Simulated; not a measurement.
The calculation used DFT PBE, scalar-relativistic, plane waves, PAW. Settings: cutoff 420 eV, Γ-centred meshes spaced at most about 0.3 Å⁻¹, and about 0.25 Å⁻¹ or finer for metals (2π included), Gaussian smearing. No spin polarisation in the final relaxations.

Temperature and zero-point effects are left out.

Two forms of GePd2 were relaxed alike.

A.

```xyz
3
Lattice="4.1697 0.0000 0.0000 -2.0848 3.6110 0.0000 0.0000 0.0000 3.1275" Properties=species:S:1:pos:R:3 pbc="T T T"
Ge    0.0000    0.0000    1.5637
Pd    0.0000    2.4074    2.3634
Pd    2.0848    1.2037    0.7640
```

B.

```xyz
9
Lattice="6.7514 0.0000 0.0000 -3.3757 5.8469 0.0000 0.0000 0.0000 3.5164" Properties=species:S:1:pos:R:3 pbc="T T T"
Ge    3.3757    1.9490    0.0000
Ge    0.0000    3.8979    0.0000
Ge    0.0000    0.0000    1.7582
Pd    4.1014    0.0000    1.7582
Pd    1.3250    2.2950    1.7582
Pd   -2.0507    3.5519    1.7582
Pd   -0.9043    1.5663    0.0000
Pd    2.4714    4.2807    0.0000
Pd    1.8086    0.0000    0.0000
```

**Question.** Which would you expect to be lower, and how large is the difference?

**Answer.** B is lower, by 88 meV/atom. A has space group P-3m1 (No. 164), 15.7 Å³/atom and no gap on its mesh; B has the Fe2P type, space group P-62m (No. 189), 15.4 Å³/atom and no gap. Counting Ge atoms around Pd (those within 1.25 times the shortest such distance or 1.15 times the sum of covalent radii, 1.27 where that leaves under three; a slash parts the counts of unlike sites), A has Pd 3 and B has Pd 4/5. In A, Ge is surrounded by 6 Pd at 2.54 Å; Pd has 3 Ge at 2.54 Å, 6 Pd at 2.85–2.89 Å and 2 Pd at 3.13 Å. In B, Ge on a site of symmetry -6 is surrounded by 3 Pd at 2.50 Å and 6 Pd at 2.72 Å; around Ge on a site of symmetry -62m lie 9 Pd at 2.52–2.65 Å; Pd on its first site is surrounded by 5 Ge at 2.65–2.72 Å and 6 Pd at 2.89–2.93 Å; 1 more site not described. Origin: A was invented; B is a Materials Project cell, relaxed.

Cells relaxed within their symmetry can be saddle points.

Of two of the runs behind this (PBE cell relaxation; inputs of 3 to 9 atoms), the shorter took 83 s of wall time and the longer 5.1 min, on one thread of Arm Neoverse V2. Launch command: `dft run input.yaml --threads 1 --pin off --max-ram 2560MiB --backend cpu --events-out ev --progress --plain --runs-dir out`. The hosts were shared, and the program was a development build.
